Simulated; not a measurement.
**Run on NaVS₂ (R-3m) — spin–orbit coupling, moments along [001]**

These are results of DFT, PBE, PAW with the program's default frozen-core files, fully relativistic files with spin-orbit coupling, not measurements.

Command: `dft run input.yaml --threads 2 --pin off --max-ram 6144MiB --backend cpu --events-out ev --progress --plain --runs-dir out`

```yaml
crystal:
  lattice:
    - [1.7993010104, 1.0388269227, 6.4610546979]
    - [-1.7993010104, 1.0388269227, 6.4610546979]
    - [0.0, -2.0776538454, 6.4610546979]
  atoms:
    - { symbol: Na, position: [0.5, 0.5, 0.5] }
    - { symbol: V, position: [0.0, 0.0, 0.0], spin: 1.7, spin_axis: [0.0, 0.0, 1.0] }
    - { symbol: S, position: [0.26437887, 0.26437887, 0.26437887] }
    - { symbol: S, position: [0.73562113, 0.73562113, 0.73562113] }
magnetization:
  noncollinear: true
  spin_orbit: true
kpoints:
  mp_grid: { grid: [10, 10, 10] }
scf:
  occupations: { method: fermi_dirac, width: 0.05 }
  convergence: { dr2_threshold: 1.0e-09 }
  max_iter: 120
  lower_state_search: "off"
hamiltonian:
  xc: pbe
  pseudopotentials: { kind: paw_fr }
output:
  eigenvalues: false
  hubbard: { sites: [{ species: V, l: d }] }
```

Log:

```
settings of this run that can trade accuracy for cost: output.eigenvalues: false. Do not mix this run's numbers with those of runs without the same settings; the input reference describes each key
basis.fft_grid_basis auto: the FFT boxes are laid along the combinations [[1, 0, -1], [0, 1, -1], [0, 0, 1]] of the cell's own vectors, 3.599, 3.599 and 6.787 Å long. The dense box has 25×25×48 points. Along the cell's own vectors, as sized, it would have 48×48×48, 3.69 times as many. Of the 6 symmetry operations that the crystal satisfies within crystal.symmetry.tolerance (time reversal apart; of …
Engine: dft
Pseudopotentials: kind: paw_fr
Pseudopotential: Na, paw_fr, valence charge 9, recommended cutoff 420 eV (normal), Na.paw#standard-fr
Pseudopotential: V, paw_fr, valence charge 13, recommended cutoff 420 eV (normal), V.paw#standard-fr
Pseudopotential: S, paw_fr, valence charge 6, recommended cutoff 420 eV (normal), S.paw#standard-fr
Functional definition: PBE
  parameter kappa = 0.804
  parameter beta = 0.06672455060314922
  exchange = pbe_x(kappa = kappa, mu = beta*pi^2/3)
  correlation = pbe_c(beta = beta)
Crystal: 4 atoms, lattice volume = 72.461 Å³
Basis set: ecut = 420 eV, 1407 PW (Γ), FFT grids on a1−a3, a2−a3, a3
Bands: 42, of which v1, the nominal top of the filled ones, is band 34 counted from 1 (33 counted from 0)
Symmetry: 6 space group operations + 6 with time reversal
Magnetic group: BNS 166.101 (UNI 1331), of the structure as read, at distance tolerance 4.2e-5 Å
k-points: 116 of 1000 (time reversal used)
Projection manifold: j_resolved (fully-relativistic pseudo-atomic orbitals)
Non-local potential: Na, projectors of the file, l = 0: 3, l = 1: 4, l = 2: 2
Non-local potential: V, projectors of the file, l = 0: 3, l = 1: 4, l = 2: 6, l = 3: 2
Non-local potential: S, projectors of the file, l = 0: 2, l = 1: 4, l = 2: 4
PAW form: soft (Blöchl's): semilocal exchange-correlation on the pseudo side does not see the compensation charge
PAW one-centre angular grid: Na, 110 points (default); XC on 185 of its mesh's 2595 points in the sphere
PAW one-centre angular grid: V, 590 points (default); XC on 64 Gauss nodes
PAW one-centre angular grid: S, 110 points (default); XC on 64 Gauss nodes
Initial density: superposition of atomic densities (chi_scale 0.1, normalization cell, long waves kept (reshape's long-wave potential 0.16 eV rms))
Starting moments: Σ|m| = 1.7 μB on 1 of 4 sites
Initial wavefunctions: pseudopotential atomic-orbital guess
Functional: x = pbe(κ = 0.804, μ = 0.2195149727645171), c = pbe(β = 0.06672455060314922)
SCF iter   1: F=—  HF=-6207.528455 eV  |F-HF|=—  |Δ(HF+E_count)|=         —  Δρ=4.55e-2  dr2=1.62e0  dr2_m=8.66e-2  ethr=3.10e-3  |M|=1.89e0 ∫|m|=2.00e0 μB  |m|>n=0.0e0 m-floor=0.0e0 τ_xc=8.2e-16 mc-row=0.0e0  β_m=1.00  ⟨swp⟩=7.8  Hψ=22323  notcnv=0
preconditioner: auto → Kerker (q_TF=auto, 2.405 Å⁻¹)  [metal: Δε(μ)=0.005 eV  Ē_g=6.786 eV  σ=0.050 eV  W_gap=0.03  n_scr=22 (ndim 8)  ℏωp=18.5 eV  f_vac=0.000  D(μ)=5.87/eV (n_scr^D=66)]
spin=Noncollinear: Kerker preconditioning applied to the charge; magnetization (m_x, m_y, m_z) channels mix plain (no charge-response kernel on spin).
SCF iter   2: F=—  HF=-6207.444682 eV  |F-HF|=—  |Δ(HF+E_count)|=   8.38e-2  Δρ=3.15e-2  dr2=8.98e-1  dr2_m=1.31e-2  ethr=3.10e-3  |M|=2.00e0 ∫|m|=2.19e0 μB  |m|>n=0.0e0 m-floor=0.0e0 τ_xc=5.6e-4 mc-row=0.0e0  β_m=1.00  ⟨swp⟩=2.0  Hψ=6615  notcnv=0  defer=9
[...]
SCF iter  13: F=—  HF=-6207.220480 eV  |F-HF|=—  |Δ(HF+E_count)|=   5.58e-9  Δρ=4.24e-6  dr2=1.49e-8  dr2_m=1.14e-9  ethr=2.06e-10  |M|=2.00e0 ∫|m|=2.25e0 μB  |m|>n=0.0e0 m-floor=0.0e0 τ_xc=2.1e-3 mc-row=0.0e0  β_m=0.97  ⟨swp⟩=2.0  Hψ=6456  notcnv=0  defer=18
iter 14 met the thresholds in force, and the SCF goes on: an eigenvalue changes by 0.11 meV, over its tolerance of 0.06 meV (output.eigenvalues, Limitations)
SCF iter  14: F=-6207.220480 eV  HF=-6207.220480 eV  |F-HF|=2.76e-10  |Δ(HF+E_count)|=   1.59e-9  Δρ=9.56e-7  dr2=8.98e-10  dr2_m=8.95e-12  ethr=2.94e-12  |M|=2.00e0 ∫|m|=2.25e0 μB  |m|>n=0.0e0 m-floor=0.0e0 τ_xc=2.1e-3 mc-row=0.0e0  β_m=0.99  ⟨swp⟩=1.2  Hψ=13645  notcnv=0
SCF iter  15: F=-6207.220480 eV  HF=-6207.220480 eV  |F-HF|=4.55e-12  |Δ(HF+E_count)|=  1.84e-10  Δρ=2.54e-7  dr2=5.46e-11  dr2_m=2.13e-12  ethr=2.64e-12  |M|=2.00e0 ∫|m|=2.25e0 μB  |m|>n=0.0e0 m-floor=0.0e0 τ_xc=2.1e-3 mc-row=0.0e0  ⟨swp⟩=1.0  Hψ=11507  notcnv=0
SCF 1 converged in 15 iterations: F = -6207.220480 eV  dr2 = 5.46e-11
  greatest PAW one-centre occupation: 0.999 electrons in one spin orbital (limit 2), on the V atom at site 1 (counted from 0), in its partial waves of l = 0
SCF converged after 15 iterations
an eigenvalue changed by more than its tolerance at an iteration that met the thresholds in force, so the SCF went on 1 time: the last check found none over its tolerance
Magnetization: |M| = 1.9993 μB,  M = (-0.0000, -0.0000, +1.9993) μB
Absolute magnetization: 2.2457 μB (∫|m|, with the PAW one-centre terms)
  site 0: m = (-0.0000, +0.0000, -0.0007) μB, |m| = 0.0007 μB  (R = 1.16 Å)
  site 1: m = (-0.0000, -0.0000, +1.7423) μB, |m| = 1.7423 μB  (R = 1.02 Å)
  site 2: m = (-0.0000, +0.0000, -0.0416) μB, |m| = 0.0416 μB  (R = 1.02 Å)
  site 3: m = (+0.0000, +0.0000, -0.0416) μB, |m| = 0.0416 μB  (R = 1.02 Å)
Free energy (F): -6207.220480 eV
Harris-Foulkes:  -6207.220480 eV  (|F-HF|=4.55e-12)
Internal energy: -6207.179747 eV  (E = F + TS)
E sigma→0 (E₀):  -6207.200113 eV
Entropy (-TS):   -0.040733 eV (-10.183 meV/atom)
Fermi energy:    7.919441 eV
--- Per-component energies (eV) ---
  E_band       = -427.672213
  E_kinetic    = 670.341104
  E_local      = -2906.136906  (includes V_loc(G=0)·N_el)
  E_nonlocal   = 128.039112
  E_hartree    = 1159.664425
  E_xc         = -364.167471
  E_vxc        = -390.976944  (∫ρ·V_xc dr)
  E_paw        = -2577.506843  (= ΣΔE_a)
  E_vpaw       = -248.267661  (= ΣTr[D̂ρ^β])
  E_aug_tail   = 0.000267  (compensation charges beyond the density's cutoff)
  E_ewald      = -2317.413434
  E_smearing   = -0.040733  (= −TS)
  E_closure    = 0.000000  (closes the sum)
  Σ components = -6207.220480   (vs F -6207.220480, Δ=0.00e0)
--- Occupation matrices: 1 shell (Löwdin-built; ε = 2.00e-2, provisional) ---
  V1 d_3D: site group D3d (-3m)
  V1 d_3D spinor Tr n = 3.6814  λ = 0.079 0.084 0.084 0.275 0.276 0.379 0.382 0.631 0.718 0.773  [3× z2 0.33 (T2g 1.00) E1/2g(0.67) | 2× xz 0.33 (Eg 1.00) E1/2g(0.50) | 2× xz 0.30 (Eg 1.00) E1/2g(0.50) | z2 1.00 (T2g 1.00) E1/2g(1.00) | x2-y2 0.29 (T2g 0.99) E1/2g(1.00) | x2-y2 0.32 (T2g 1.00) E3/2g(1.00)]
  Tr n, λ and their labels are of the run-group-symmetrised matrices; stabiliser: 12 of 24 elements of G0×{1,Θ} (closed), max defect 3.1e-15 at τ = 4.2e-3
settings of this run that can trade accuracy for cost: output.eigenvalues: false. Do not mix this run's numbers with those of runs without the same settings; the input reference describes each key
```

occupations.tsv:

```
# site	symbol	l	channel	k	occupation	cluster	real_ylm_label	real_ylm_weight	cubic_label	cubic_weight	pseudocubic_irrep	site_irrep	w_site_irrep	cell_site_irrep	w_cell_site_irrep
# site_irrep/w_site_irrep = the cluster's dominant irrep under the shell's site group (Mulliken, in the setting of the per-shell frame z, x; double-valued rows on a spinor block under rep=spin_orbital) and its weight, the cluster's purity; - without a site group
# cell_site_irrep/w_cell_site_irrep = the same under the site's group on the run's cell, the crystal's operations that keep its lattice, with its own per-shell comment where it differs; - as there, and where that group is no smaller or either group is refused
# basis = Löwdin-built
# labels = run-group-symmetrised matrices
# epsilon = 0.02 provisional = true under_converged = false
# stabiliser = 12/24 closed max_defect = 3.1251e-15 tolerance = 0.0042426
# site 1 V l=2_3D: orbit=1, site group D3d (-3m), |G|=12, z=[0.000000, 0.000000, 1.000000], x=[1.000000, 0.000000, 0.000000], rep=spin_orbital
1	V	2_3D	spinor	0	0.079155	0	z2	0.3333	z2	0.3333	T2g	E1/2g	0.6667	-	-
1	V	2_3D	spinor	1	0.084095	0	z2	0.3333	z2	0.3333	T2g	E1/2g	0.6667	-	-
1	V	2_3D	spinor	2	0.084496	0	z2	0.3333	z2	0.3333	T2g	E1/2g	0.6667	-	-
1	V	2_3D	spinor	3	0.275294	1	xz	0.3262	xz	0.3262	Eg	E1/2g	0.5000	-	-
1	V	2_3D	spinor	4	0.275649	1	xz	0.3262	xz	0.3262	Eg	E1/2g	0.5000	-	-
1	V	2_3D	spinor	5	0.378612	2	xz	0.3027	xz	0.3027	Eg	E1/2g	0.5000	-	-
1	V	2_3D	spinor	6	0.381864	2	xz	0.3027	xz	0.3027	Eg	E1/2g	0.5000	-	-
1	V	2_3D	spinor	7	0.630566	3	z2	0.9998	z2	0.9998	T2g	E1/2g	1.0000	-	-
1	V	2_3D	spinor	8	0.718491	4	x2-y2	0.2898	x2-y2	0.2898	T2g	E1/2g	1.0000	-	-
1	V	2_3D	spinor	9	0.773151	5	x2-y2	0.3156	x2-y2	0.3156	T2g	E3/2g	1.0000	-	-
# Tr n = 3.681372
```

Site moments (μB): Na1 (0.00, 0.00, 0.00); V2 (0.00, 0.00, 1.74); S3 (0.00, 0.00, -0.04); S4 (0.00, 0.00, -0.04). Cell moment 2.00 μB.

The runs typed with the search for lower states off end where their start leads. The magnetic state is the one that this cell and start allow. It needn't be the compound's measured order, which may need a larger cell or be absent.

It took 91 s on 2 threads of Arm Neoverse V1, with other jobs on the host, peak memory 0.89 GiB.
